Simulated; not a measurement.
A plane-wave DFT run (scalar-relativistic PAW potentials unless the input names others): input and command.

```yaml
crystal:
  lattice:
    - [-3.2761977589, 0.0, 0.0]
    - [-1.6380988795, -2.837270487, 0.0]
    - [0.0, 0.0, 15.7317695778]
  atoms:
    - { symbol: Mo, position: [0.3333333333, 0.3333333333, 0.2023257701] }
    - { symbol: Mo, position: [0.6666666667, 0.6666666667, 0.6069773102] }
    - { symbol: Se, position: [0.3333333333, 0.3333333333, 0.5005346127] }
    - { symbol: Se, position: [0.6666666667, 0.6666666667, 0.0958830726] }
    - { symbol: Se, position: [0.3333333333, 0.3333333333, 0.7134200077] }
    - { symbol: Se, position: [0.6666666667, 0.6666666667, 0.3087684676] }
basis:
  ecutwfc: 420
kpoints:
  mp_grid: { grid: [1, 1, 1] }
hamiltonian:
  xc: pbe
  dispersion: d3bj
scf:
  occupations: { method: gaussian, width: 0.05 }
  max_iter: 60
output:
  forces: true
  eigenvalues: true
  stress: true
```

```bash
dft run input.yaml --threads 2 --pin off --max-ram 5120MiB --backend cpu --events-out ev --progress --plain --runs-dir out
```

Abridged log:
```
Basis set: ecut = 420 eV, 2909 PW (Γ), exchange–correlation on 48×48×216 points (8 copies of the dense FFT grid, shifted against one another)
Bands: 56, of which v1, the nominal top of the filled ones, is band 46 counted from 1 (45 counted from 0)
Symmetry: 12 space group operations
k-points: 1
SCF iter   1: F=—  HF=-31780.976810 eV  |F-HF|=—  |Δ(HF+E_count)|=         —  Δρ=1.10e-1  dr2=5.06e1  ethr=1.77e-3  ⟨swp⟩=7.0  Hψ=208  notcnv=0
SCF iter   2: F=—  HF=-31779.548895 eV  |F-HF|=—  |Δ(HF+E_count)|=    1.43e0  Δρ=1.01e-1  dr2=3.47e1  ethr=1.77e-3  ⟨swp⟩=3.0  Hψ=131  notcnv=0  defer=1
SCF iter   3: F=—  HF=-31775.854047 eV  |F-HF|=—  |Δ(HF+E_count)|=    3.69e0  Δρ=2.70e-2  dr2=1.20e0  ethr=1.77e-3  ⟨swp⟩=4.0  Hψ=110  notcnv=0  defer=1
SCF iter   4: F=—  HF=-31775.894118 eV  |F-HF|=—  |Δ(HF+E_count)|=   4.01e-2  Δρ=1.85e-2  dr2=1.88e0  ethr=1.31e-3  ⟨swp⟩=3.0  Hψ=99  notcnv=0  defer=1
SCF iter   5: F=—  HF=-31775.764511 eV  |F-HF|=—  |Δ(HF+E_count)|=   1.30e-1  Δρ=9.47e-3  dr2=2.88e-1  ethr=1.31e-3  ⟨swp⟩=2.0  Hψ=76  notcnv=0  defer=1
SCF iter   6: F=—  HF=-31775.733329 eV  |F-HF|=—  |Δ(HF+E_count)|=   3.12e-2  Δρ=4.42e-3  dr2=6.53e-2  ethr=3.13e-4  ⟨swp⟩=2.0  Hψ=65  notcnv=0
automatic band count: iteration 6 solves 55 bands in place of 56: the levels show a gap, and the empty bands left out lie too high to hold charge; the band table lists the bands solved (type scf.n_extra_bands for more)
SCF iter   7: F=—  HF=-31775.727310 eV  |F-HF|=—  |Δ(HF+E_count)|=   6.02e-3  Δρ=2.60e-3  dr2=1.34e-2  ethr=7.10e-5  ⟨swp⟩=2.0  Hψ=96  notcnv=0  defer=1
SCF iter   8: F=—  HF=-31775.725057 eV  |F-HF|=—  |Δ(HF+E_count)|=   2.25e-3  Δρ=5.81e-4  dr2=1.00e-3  ethr=1.46e-5  ⟨swp⟩=2.0  Hψ=74  notcnv=0  defer=1
SCF iter   9: F=—  HF=-31775.725639 eV  |F-HF|=—  |Δ(HF+E_count)|=   5.82e-4  Δρ=2.53e-4  dr2=1.80e-4  ethr=1.09e-6  ⟨swp⟩=2.0  Hψ=71  notcnv=0  defer=1
SCF iter  10: F=—  HF=-31775.725713 eV  |F-HF|=—  |Δ(HF+E_count)|=   7.39e-5  Δρ=5.40e-5  dr2=1.06e-5  ethr=1.95e-7  ⟨swp⟩=2.0  Hψ=67  notcnv=0  defer=1
SCF iter  11: F=—  HF=-31775.725699 eV  |F-HF|=—  |Δ(HF+E_count)|=   1.38e-5  Δρ=1.84e-5  dr2=2.35e-6  ethr=1.16e-8  ⟨swp⟩=2.0  Hψ=98  notcnv=0  defer=1
SCF iter  12: F=—  HF=-31775.725699 eV  |F-HF|=—  |Δ(HF+E_count)|=   4.05e-8  Δρ=7.10e-6  dr2=1.04e-7  ethr=2.56e-9  ⟨swp⟩=2.0  Hψ=98  notcnv=0  defer=1
SCF iter  13: F=-31775.725699 eV  HF=-31775.725699 eV  |F-HF|=1.89e-9  |Δ(HF+E_count)|=   6.80e-8  Δρ=2.27e-6  dr2=1.60e-8  ethr=1.09e-10  ⟨swp⟩=12.0  Hψ=231  notcnv=0
SCF 1 converged in 13 iterations: F = -31775.725699 eV  dr2 = 1.60e-8
SCF converged after 13 iterations
Free energy (F): -31775.725699 eV
Harris-Foulkes:  -31775.725699 eV  (|F-HF|=1.89e-9)
Internal energy: -31775.725699 eV  (E = F + TS)
E sigma→0 (E₀):  -31775.725699 eV
Fermi energy:    11.065707 eV
  E_disp       = -2.536069  (pairwise vdW)
--- Forces (eV/Å), atoms counted from 1 ---
  atom   1  Mo     0.00000000     0.00000000    -0.39843650
  atom   2  Mo     0.00000000     0.00000000     0.39843650
  atom   3  Se     0.00000000     0.00000000     4.51254937
  atom   4  Se     0.00000000     0.00000000     2.53682381
  atom   5  Se     0.00000000     0.00000000    -2.53682381
  atom   6  Se     0.00000000     0.00000000    -4.51254937
--- Stress (GPa, compression-positive) ---
       29.655363       0.000000       0.000000
        0.000000      29.655363       0.000000
        0.000000       0.000000      -9.988067
  P = ⅓ Tr σ = 16.4409 GPa (164.409 kbar)
```

Q: What is wrong with this input?

A: The fault is one k-point for a small cell (kpoints.mp_grid.grid: [9, 9, 2] → [1, 1, 1], the first being the value of the sound run). Setting it back cures it. The run converged all the same, with an energy at zero smearing 3.2 eV/atom above the reference's, pressure 16.44 GPa, largest force 4.513 eV/Å, gap on the mesh 2.17 eV, so convergence alone doesn't show that an input is right. A reference run from the same start on usual settings converged with pressure 0.08 GPa, largest force 0.048 eV/Å, gap on the mesh 1.17 eV.

The run took 0.61 s on 2 threads of Intel(R) Xeon(R) 6975P-C (Granite Rapids), on a shared host, peak memory 0.38 GiB.